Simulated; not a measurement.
Input for the program (plane-wave DFT, PAW):

```yaml
crystal:
  lattice:
    - [3.3985586019, 0.0, 0.0]
    - [0.0, 3.451181398, 0.0]
    - [0.0, 0.0, 23.8675555329]
  atoms:
    - { symbol: S, position: [0.0, 0.5, 0.356131988] }
    - { symbol: Hf, position: [0.5, 0.0, 0.3972371343] }
    - { symbol: S, position: [0.5, 0.5, 0.4794474269] }
    - { symbol: Hf, position: [0.0, 0.0, 0.5205525731] }
    - { symbol: S, position: [0.0, 0.5, 0.6027628657] }
    - { symbol: Hf, position: [0.5, 0.0, 0.643868012] }
basis:
  ecutwfc: 420
kpoints:
  mp_grid: { grid: [9, 9, 1] }
hamiltonian:
  xc: pbe
scf:
  occupations: { method: gaussian, width: 0.1 }
output:
  forces: true
  eigenvalues: true
relax:
  adjacent_minimum: "off"
  f_tol: 0.03
  max_steps: 70
  constraints: [{ sites: [0, 1, 2] }]
efield:
  axis: 3
  dipole_correction: true
  ramp_width: 0.04
```

Launched with
```bash
dft run input.yaml --threads 2 --pin off --max-ram 5120MiB --backend cpu --events-out ev --progress --plain --runs-dir out
```

Theory: DFT PBE, scalar-relativistic, plane waves, PAW.

From the run's log, abridged:

```
Pseudopotentials: kind: paw
Pseudopotential: S, paw, valence charge 6, recommended cutoff 420 eV (normal)
Pseudopotential: Hf, paw, valence charge 26, recommended cutoff 420 eV (normal)
Functional definition: PBE
Crystal: 6 atoms, lattice volume = 279.944 Å³
Basis set: ecut = 420 eV, 5467 PW (Γ), exchange–correlation on 48×48×320 points (8 copies of the dense FFT grid, shifted against one another)
Bands: 58, of which v1, the nominal top of the filled ones, is band 48 counted from 1 (47 counted from 0)
Symmetry: 4 space group operations
Space group: Pmm2 (ITA 25), of the structure as read, at distance tolerance 6.5e-5 Å
k-points: 25 of 81
Initial density: superposition of atomic densities (neutral atoms: chi_scale 0, normalization atom), corrected by the library's trained network
Initial wavefunctions: pseudopotential atomic-orbital guess
Functional: x = pbe(κ = 0.804, μ = 0.21951497), c = pbe(β = 0.06672455)
SCF iter   1: F=—  HF=-49876.992046 eV  |F-HF|=—  |Δ(HF+E_count)|=         —  Δρ=4.44e-3  dr2=5.61e-1  ethr=1.77e-3  p=0.026 e·Å  D=1.69e-2 V/Å  ΔV_dip=-0.40 eV  dr2_dipole=1.85e-1  V_vac-E_F(+/−)=3.90/4.30 eV  ⟨swp⟩=7.3  Hψ=6040  notcnv=0  defer=2
efield: sawtooth ramp at fractional position 0.9800 (placed from the atoms, in the widest stretch of the axis that holds none; the zero of the levels goes with the place), width 0.0400; the density the first Hamiltonian is built on has a dipole p = 0.026 e·Å; the dipole correction subtracts the counter field D = 1.69e-2 V/Å, which shifts the + side's vacuum level by -0.40 eV against the − side's; the planar-averaged density in the ramp window peaks in size at 1.6e-5 e/Å³
SCF iter   2: F=—  HF=-49876.966192 eV  |F-HF|=—  |Δ(HF+E_count)|=   2.59e-2  Δρ=3.31e-3  dr2=1.11e-1  ethr=5.84e-4  p=0.006 e·Å  D=3.89e-3 V/Å  ΔV_dip=-0.09 eV  dr2_dipole=3.42e-2  V_vac-E_F(+/−)=4.41/4.50 eV  ⟨swp⟩=2.6  Hψ=2160  notcnv=0  defer=81
SCF iter   3: F=—  HF=-49876.958949 eV  |F-HF|=—  |Δ(HF+E_count)|=   7.24e-3  Δρ=1.83e-3  dr2=4.68e-2  ethr=1.15e-4  p=-0.016 e·Å  D=-1.01e-2 V/Å  ΔV_dip=0.24 eV  dr2_dipole=8.25e-4  V_vac-E_F(+/−)=4.46/4.22 eV  ⟨swp⟩=2.0  Hψ=2584  notcnv=0  defer=81
SCF iter   4: F=—  HF=-49876.952470 eV  |F-HF|=—  |Δ(HF+E_count)|=   6.48e-3  Δρ=4.70e-4  dr2=3.77e-3  ethr=4.87e-5  p=-0.017 e·Å  D=-1.10e-2 V/Å  ΔV_dip=0.26 eV  dr2_dipole=7.00e-4  V_vac-E_F(+/−)=4.56/4.30 eV  ⟨swp⟩=3.0  Hψ=2675  notcnv=0  defer=78
SCF iter   5: F=—  HF=-49876.952692 eV  |F-HF|=—  |Δ(HF+E_count)|=   2.22e-4  Δρ=2.30e-4  dr2=4.51e-4  ethr=3.93e-6  p=-0.021 e·Å  D=-1.36e-2 V/Å  ΔV_dip=0.32 eV  dr2_dipole=2.38e-5  V_vac-E_F(+/−)=4.62/4.29 eV  ⟨swp⟩=2.0  Hψ=2198  notcnv=0  defer=78
SCF iter   6: F=—  HF=-49876.952799 eV  |F-HF|=—  |Δ(HF+E_count)|=   1.08e-4  Δρ=9.77e-5  dr2=1.47e-4  ethr=4.69e-7  p=-0.024 e·Å  D=-1.54e-2 V/Å  ΔV_dip=0.37 eV  dr2_dipole=1.55e-5  V_vac-E_F(+/−)=4.66/4.30 eV  ⟨swp⟩=2.5  Hψ=2219  notcnv=0  defer=78
SCF iter   7: F=-49876.952845 eV  HF=-49876.952847 eV  |F-HF|=2.11e-6  |Δ(HF+E_count)|=   4.75e-5  Δρ=4.15e-5  dr2=1.43e-5  ethr=2.34e-8  p=-0.025 e·Å  D=-1.60e-2 V/Å  ΔV_dip=0.38 eV  dr2_dipole=1.10e-7  V_vac-E_F(+/−)=4.68/4.30 eV  ⟨swp⟩=12.2  Hψ=8224  notcnv=0
SCF 1 converged in 7 iterations: F = -49876.952845 eV  dr2 = 1.43e-5
relax step   1: F+E_penalty+E_count = -49876.95284476 eV  Δ(F+E_penalty+E_count) = +0.000e0 eV  max|allowed force component| = 2.038e-1 eV/Å  Δτ_max = 0.0000 Å  (7 SCF iters, dr2 threshold 2.25e-5 eV, accepted)
Initial density: handed on by an earlier stage of this run
Initial wavefunctions: those handed on with the density
SCF iter   1: F=—  HF=-49876.953835 eV  |F-HF|=—  |Δ(HF+E_count)|=         —  Δρ=1.39e-3  dr2=2.82e-2  ethr=2.99e-5  p=-0.025 e·Å  D=-1.60e-2 V/Å  ΔV_dip=0.38 eV  dr2_dipole=6.82e-3  V_vac-E_F(+/−)=4.69/4.31 eV  ⟨swp⟩=2.0  Hψ=3874  notcnv=0  defer=83
efield: sawtooth ramp at fractional position 0.9800 (handed on by an earlier solve), width 0.0400; the density the first Hamiltonian is built on has a dipole p = -0.025 e·Å; the dipole correction subtracts the counter field D = -1.60e-2 V/Å, which shifts the + side's vacuum level by +0.38 eV against the − side's; the planar-averaged density in the ramp window peaks in size at 1.5e-7 e/Å³
SCF iter   2: F=—  HF=-49876.951785 eV  |F-HF|=—  |Δ(HF+E_count)|=   2.05e-3  Δρ=6.05e-4  dr2=2.04e-3  ethr=2.94e-5  p=-0.024 e·Å  D=-1.57e-2 V/Å  ΔV_dip=0.38 eV  dr2_dipole=6.60e-4  V_vac-E_F(+/−)=4.67/4.29 eV  ⟨swp⟩=2.0  Hψ=1606  notcnv=0  defer=83
SCF iter   3: F=—  HF=-49876.952460 eV  |F-HF|=—  |Δ(HF+E_count)|=   6.75e-4  Δρ=4.68e-4  dr2=9.88e-4  ethr=2.13e-6  p=-0.025 e·Å  D=-1.65e-2 V/Å  ΔV_dip=0.39 eV  dr2_dipole=1.57e-6  V_vac-E_F(+/−)=4.67/4.28 eV  ⟨swp⟩=2.9  Hψ=2613  notcnv=0  defer=83
SCF iter   4: F=—  HF=-49876.952169 eV  |F-HF|=—  |Δ(HF+E_count)|=   2.91e-4  Δρ=8.33e-5  dr2=2.42e-5  ethr=1.03e-6  p=-0.025 e·Å  D=-1.61e-2 V/Å  ΔV_dip=0.38 eV  dr2_dipole=5.56e-6  V_vac-E_F(+/−)=4.67/4.28 eV  ⟨swp⟩=2.1  Hψ=2534  notcnv=0  defer=83
SCF iter   5: F=—  HF=-49876.952174 eV  |F-HF|=—  |Δ(HF+E_count)|=   4.54e-6  Δρ=4.26e-5  dr2=1.36e-5  ethr=2.71e-9  p=-0.025 e·Å  D=-1.61e-2 V/Å  ΔV_dip=0.39 eV  dr2_dipole=2.82e-6  V_vac-E_F(+/−)=4.67/4.28 eV  ⟨swp⟩=14.8  Hψ=8725  notcnv=0
SCF iter   6: F=-49876.952179 eV  HF=-49876.952177 eV  |F-HF|=2.17e-6  |Δ(HF+E_count)|=   3.55e-6  Δρ=2.00e-5  dr2=1.02e-6  ethr=2.71e-9  p=-0.025 e·Å  D=-1.61e-2 V/Å  ΔV_dip=0.38 eV  dr2_dipole=3.33e-11  V_vac-E_F(+/−)=4.67/4.28 eV  ⟨swp⟩=5.0  Hψ=6419  notcnv=0
SCF iter   7: F=-49876.952180 eV  HF=-49876.952179 eV  |F-HF|=3.07e-7  |Δ(HF+E_count)|=   2.05e-6  Δρ=8.96e-6  dr2=2.63e-7  ethr=1.06e-9  p=-0.025 e·Å  D=-1.61e-2 V/Å  ΔV_dip=0.38 eV  dr2_dipole=8.40e-9  V_vac-E_F(+/−)=4.67/4.28 eV  ⟨swp⟩=4.2  Hψ=5756  notcnv=0
SCF 2 converged in 7 iterations: F = -49876.952180 eV  dr2 = 2.63e-7
relax step   2: F+E_penalty+E_count = -49876.95217959 eV  Δ(F+E_penalty+E_count) = +6.652e-4 eV  max|allowed force component| = 2.077e-1 eV/Å  Δτ_max = 0.0406 Å  (7 SCF iters, dr2 threshold 2.60e-6 eV, rejected (line search))
SCF iter   1: F=—  HF=-49876.955010 eV  |F-HF|=—  |Δ(HF+E_count)|=         —  Δρ=7.71e-4  dr2=8.90e-3  ethr=9.27e-5  p=-0.025 e·Å  D=-1.61e-2 V/Å  ΔV_dip=0.38 eV  dr2_dipole=2.13e-3  V_vac-E_F(+/−)=4.66/4.28 eV  ⟨swp⟩=2.0  Hψ=2403  notcnv=0  defer=82
efield: sawtooth ramp at fractional position 0.9800 (handed on by an earlier solve), width 0.0400; the density the first Hamiltonian is built on has a dipole p = -0.025 e·Å; the dipole correction subtracts the counter field D = -1.61e-2 V/Å, which shifts the + side's vacuum level by +0.38 eV against the − side's; the planar-averaged density in the ramp window peaks in size at 2.2e-7 e/Å³
SCF iter   2: F=—  HF=-49876.954375 eV  |F-HF|=—  |Δ(HF+E_count)|=   6.35e-4  Δρ=3.33e-4  dr2=5.54e-4  ethr=9.27e-6  p=-0.025 e·Å  D=-1.64e-2 V/Å  ΔV_dip=0.39 eV  dr2_dipole=1.51e-4  V_vac-E_F(+/−)=4.68/4.29 eV  ⟨swp⟩=2.0  Hψ=1769  notcnv=0  defer=82
SCF iter   3: F=—  HF=-49876.954452 eV  |F-HF|=—  |Δ(HF+E_count)|=   7.70e-5  Δρ=2.54e-4  dr2=2.96e-4  ethr=5.77e-7  p=-0.025 e·Å  D=-1.60e-2 V/Å  ΔV_dip=0.38 eV  dr2_dipole=2.75e-6  V_vac-E_F(+/−)=4.68/4.29 eV  ⟨swp⟩=2.9  Hψ=2560  notcnv=0  defer=82
SCF iter   4: F=—  HF=-49876.954379 eV  |F-HF|=—  |Δ(HF+E_count)|=   7.29e-5  Δρ=3.93e-5  dr2=6.75e-6  ethr=3.09e-7  p=-0.025 e·Å  D=-1.63e-2 V/Å  ΔV_dip=0.39 eV  dr2_dipole=1.38e-6  V_vac-E_F(+/−)=4.68/4.29 eV  ⟨swp⟩=2.0  Hψ=2485  notcnv=0  defer=82
SCF iter   5: F=—  HF=-49876.954779 eV  |F-HF|=—  |Δ(HF+E_count)|=   4.00e-4  Δρ=2.14e-5  dr2=3.04e-6  ethr=7.03e-9  p=-0.025 e·Å  D=-1.63e-2 V/Å  ΔV_dip=0.39 eV  dr2_dipole=2.85e-7  V_vac-E_F(+/−)=4.68/4.29 eV  ⟨swp⟩=3.0  Hψ=2999  notcnv=0  defer=82
SCF iter   6: F=—  HF=-49876.954780 eV  |F-HF|=—  |Δ(HF+E_count)|=   1.06e-6  Δρ=1.02e-5  dr2=3.06e-7  ethr=3.17e-9  p=-0.025 e·Å  D=-1.63e-2 V/Å  ΔV_dip=0.39 eV  dr2_dipole=1.47e-8  V_vac-E_F(+/−)=4.68/4.29 eV  ⟨swp⟩=2.0  Hψ=2546  notcnv=0  defer=82
SCF iter   7: F=-49876.954781 eV  HF=-49876.954781 eV  |F-HF|=6.27e-8  |Δ(HF+E_count)|=   6.64e-7  Δρ=4.26e-6  dr2=8.68e-8  ethr=1.04e-10  p=-0.025 e·Å  D=-1.63e-2 V/Å  ΔV_dip=0.39 eV  dr2_dipole=3.28e-9  V_vac-E_F(+/−)=4.68/4.29 eV  ⟨swp⟩=13.1  Hψ=7615  notcnv=0
SCF 3 converged in 7 iterations: F = -49876.954781 eV  dr2 = 8.68e-8
relax step   3: F+E_penalty+E_count = -49876.95478063 eV  Δ(F+E_penalty+E_count) = -1.936e-3 eV  max|allowed force component| = 9.355e-3 eV/Å  Δτ_max = 0.0186 Å  (7 SCF iters, accepted)
SCF converged after 7 iterations
Free energy (F): -49876.954781 eV
Harris-Foulkes:  -49876.954781 eV  (|F-HF|=6.27e-8)
Internal energy: -49876.933077 eV  (E = F + TS)
E sigma→0 (E₀):  -49876.943929 eV
Entropy (-TS):   -0.021704 eV (-3.617 meV/atom)
Fermi energy:    3.997531 eV
Dipole field:    D = -0.016397 V/Å  (p = -0.025367 e·Å, saw-weighted, corrected)
Work function:   Φ+ = 4.6823 eV   Φ− = 4.2909 eV
Levels:          The Fermi level and band energies are counted from a zero that moves with the ramp; work functions are not
--- Per-component energies (eV) ---
  E_band       = -1274.206777
  E_kinetic    = 1592.993330
  E_local      = -133821.323579  (includes V_loc(G=0)·N_el)
  E_nonlocal   = -3650.382593
  E_hartree    = 65701.152196
  E_xc         = -1191.700678
  E_vxc        = -1061.979617  (∫ρ·V_xc dr)
  E_paw        = -22579.754555  (= ΣΔE_a)
  E_vpaw       = 4263.624828  (= ΣTr[D̂ρ^β])
  E_aug_tail   = 0.000001  (compensation charges beyond the density's cutoff)
  E_efield     = 0.000208  (sawtooth field / dipole correction)
  E_vefield    = 0.491639  (∫n·V_field dr)
  E_ewald      = 44072.082593
  E_smearing   = -0.021704  (= −TS)
--- Forces (eV/Å), atoms counted from 1 ---
  atom   1  S      0.00000000     0.00000000    -0.18969413
  atom   2  Hf     0.00000000     0.00000000     0.25572152
  atom   3  S      0.00000000     0.00000000    -0.06885247
  atom   4  Hf     0.00000000     0.00000000     0.00576457
  atom   5  S      0.00000000     0.00000000    -0.00935471
  atom   6  Hf     0.00000000     0.00000000     0.00627141
--- Band table (eV; the first three rows and the last of 25) ---
  k-point 0: bands = ["-58.9279", "-58.7898", "-58.4230", "-27.7566", "-27.5201", "-27.4632", "-27.4138", "-27.3946", "-27.3596", "-27.1463", "-27.0864", "-26.9933", "-11.7635", "-11.0278", "-10.1518", "-8.9271", "-8.9038", "-8.8954", "-8.8833", "-8.8785", "-8.8480", "-8.8466", "-8.7741", "-8.7718", "-8.7717", "-8.7645", "-8.7432", "-8.7428", "-8.7394", "-8.4131", "-8.4105", "-8.4022", "-8.3986", "-8.3881", "-8.3544", "-8.3507", "-3.2467", "-1.6939", "-0.6565", "-0.0983", "-0.0847", "0.2731", "0.4284", "1.1628", "1.2221", "1.4632", "1.9034", "2.0548", "3.2833", "5.7632", "5.8063", "6.0893", "6.2461", "6.5511", "6.6588", "6.8632", "7.0365", "7.2423"]
  k-point 1: bands = ["-58.9271", "-58.7890", "-58.4221", "-27.7526", "-27.5478", "-27.4619", "-27.4380", "-27.3921", "-27.3570", "-27.1750", "-27.0828", "-26.9906", "-11.6374", "-10.9518", "-10.0872", "-8.9279", "-8.9015", "-8.8951", "-8.8845", "-8.8784", "-8.8456", "-8.8456", "-8.7759", "-8.7725", "-8.7692", "-8.7636", "-8.7465", "-8.7414", "-8.7386", "-8.4129", "-8.4085", "-8.4000", "-8.3993", "-8.3899", "-8.3549", "-8.3505", "-3.1764", "-1.6618", "-0.9748", "-0.8608", "0.0029", "0.2596", "0.3112", "0.3329", "1.1030", "2.1817", "2.3409", "2.5447", "3.4698", "5.5841", "5.7879", "5.7895", "5.9675", "6.0563", "6.5948", "6.6362", "6.9064", "6.9598"]
  k-point 2: bands = ["-58.9250", "-58.7870", "-58.4200", "-27.7423", "-27.6172", "-27.5077", "-27.4496", "-27.3855", "-27.3504", "-27.2468", "-27.0736", "-26.9837", "-11.2994", "-10.7639", "-9.9087", "-8.9280", "-8.9014", "-8.8944", "-8.8874", "-8.8770", "-8.8397", "-8.8369", "-8.7787", "-8.7735", "-8.7646", "-8.7613", "-8.7527", "-8.7400", "-8.7364", "-8.4112", "-8.4057", "-8.3988", "-8.3979", "-8.3899", "-8.3572", "-8.3500", "-3.0242", "-2.2828", "-1.8015", "-1.2540", "-0.5839", "-0.0484", "0.2448", "0.3783", "0.8790", "2.7023", "3.1759", "3.3781", "3.8819", "4.8773", "5.0932", "5.4498", "5.7311", "5.8541", "6.2318", "6.4728", "7.4943", "7.5073"]
  k-point 24: bands = ["-58.9137", "-58.7755", "-58.4083", "-27.7019", "-27.6966", "-27.5940", "-27.5806", "-27.5683", "-27.4038", "-27.3368", "-27.1811", "-27.0492", "-10.3939", "-10.3341", "-9.4348", "-8.9210", "-8.9113", "-8.9060", "-8.8641", "-8.8451", "-8.8415", "-8.7643", "-8.7626", "-8.7543", "-8.7522", "-8.7492", "-8.7443", "-8.7324", "-8.7237", "-8.4007", "-8.4002", "-8.3875", "-8.3785", "-8.3666", "-8.3585", "-8.3526", "-2.7865", "-2.6526", "-2.4825", "-2.1103", "-1.4031", "-1.3567", "-1.2948", "-0.8903", "0.7535", "2.7772", "3.0620", "4.8889", "5.0916", "5.4849", "6.7848", "7.0289", "7.0744", "7.6911", "7.8797", "8.0279", "8.3126", "8.4180"]
--- Relaxed structure (3 steps of the walk, 2 accepted, 0 SCFs on fresh bases) ---
  F+E_penalty+E_count = -49876.95478063 eV   max|allowed force component| = 9.355e-3 eV/Å
  atoms:
    - { symbol: S, position: [0.0, 0.49999999, 0.35613198] }
    - { symbol: Hf, position: [0.5, 0.0, 0.3972371343] }
    - { symbol: S, position: [0.5, 0.49999999, 0.47944742] }
    - { symbol: Hf, position: [0.0, 0.0, 0.52133337] }
    - { symbol: S, position: [0.0, 0.49999999, 0.60312344] }
    - { symbol: Hf, position: [0.5, 0.0, 0.64385146] }
```

The relaxation met its thresholds.

The run took 98 s on 2 threads of Intel(R) Xeon(R) Processor @ 2.70GHz, on a shared host, peak memory 0.71 GiB.

Spin–orbit coupling is left out, which can shift energies with elements as heavy as these.